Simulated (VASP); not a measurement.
# CsI: atomic charges with HSE03

CsI:

```
Cs I
1.0
     0.00000    3.90508    3.90508
     3.90508    0.00000    3.90508
     3.90508    3.90508    0.00000
Cs I
1 1
Direct
  0.00000 0.00000 0.00000
  0.50000 0.50000 0.50000
```

The cell comes from a database or a generator and needn't be the stable form of this composition.

| Property | Result |
| --- | --- |
| Program | VASP 6.6.1 |
| Task | atomic charges |
| Functional | HSE03 |
| Potentials or basis | VASP PAW PBE potentials, release 64 (Cs_sv, I) |
| Cutoff | 520 eV |
| k mesh | 4 × 4 × 4 |
| Occupations | gaussian, width 0.01 eV |
| Spin | no spin polarisation |
| Grid for exact exchange (PRECFOCK) | Fast |
| Further INCAR settings | ALGO = Normal; EDIFF = 1e-06 |

The pressure is 0.0 GPa. The band gap on the k mesh is 4.64 eV, direct and the valence electrons inside the program's atomic spheres are Cs 6.90; I 4.41.

Levels at points of the mesh, in eV from the valence-band top:
| k point | band 6 | band 7 | band 8 | band 9 | band 10 | band 11 |
| --- | --- | --- | --- | --- | --- | --- |
| (0.00, 0.00, 0.00) | 0.00 | 0.00 | 0.00 | 4.64 | 6.47 | 6.47 |
| (0.50, 0.00, 0.00) | -0.78 | -0.33 | -0.33 | 6.59 | 7.15 | 8.27 |
| (0.50, 0.50, 0.00) | -0.30 | -0.10 | -0.10 | 5.21 | 6.70 | 7.89 |

Run time: 3 min on 1 thread of Intel(R) Xeon(R) Platinum 8488C (Sapphire Rapids), with other jobs on the host, peak memory 0.36 GiB.

Caveat: the PAW data sets were made with another functional, which shifts forces and pressure a little; spin-orbit coupling is left out, which moves the levels of the heavy elements.
